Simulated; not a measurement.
LDA, PBE, PBEsol and r²SCAN on TiRh

```yaml
crystal:
  lattice:
    - [2.98800, 0.00000, 0.00000]
    - [0.00000, 2.98800, 0.00000]
    - [0.00000, 0.00000, 3.35000]
  atoms:
    - { symbol: Ti, position: [0.50000, 0.50000, 0.50000] }
    - { symbol: Rh, position: [0.00000, 0.00000, 0.00000] }
```

Atom numbers follow the list: Ti1, Rh2.

The cell is COD entry 1523124, as deposited and not checked against the literature; nothing was relaxed.

Spin polarisation is left out, and whether a magnetic state lies lower isn't shown here.

One fixed cell is solved with several functionals by full-potential LAPW, scalar-relativistically. A positive pressure means that the functional wants a larger cell.

Sampling and basis: a Γ-centred 14×14×12 k mesh, Fermi–Dirac smearing of 0.05 eV, basis error target 0.25 meV/atom, no spin polarisation.

```json
{"setting": "PBE", "P (GPa)": "0.49", "lowest level at Γ above −25 eV, from the valence-band top or, without a gap, the Fermi level (eV)": "-7.43"}
{"setting": "LDA", "P (GPa)": "-11.96", "lowest level at Γ above −25 eV, from the valence-band top or, without a gap, the Fermi level (eV)": "-7.42"}
{"setting": "PBEsol", "P (GPa)": "?", "lowest level at Γ above −25 eV, from the valence-band top or, without a gap, the Fermi level (eV)": "-7.47"}
{"setting": "r²SCAN", "P (GPa)": "-3.08", "lowest level at Γ above −25 eV, from the valence-band top or, without a gap, the Fermi level (eV)": "?"}
```

Give the missing entry: row "PBEsol", column "P (GPa)".

-6.76.

What belongs in the row "r²SCAN", column "lowest level at Γ above −25 eV, from the valence-band top or, without a gap, the Fermi level (eV)"?

-7.89.

Run times: 4 timed runs behind this (inputs of 2 atoms) took 63 s to 3.2 min of wall time each, on one thread (processor not recorded). The program was a development build.
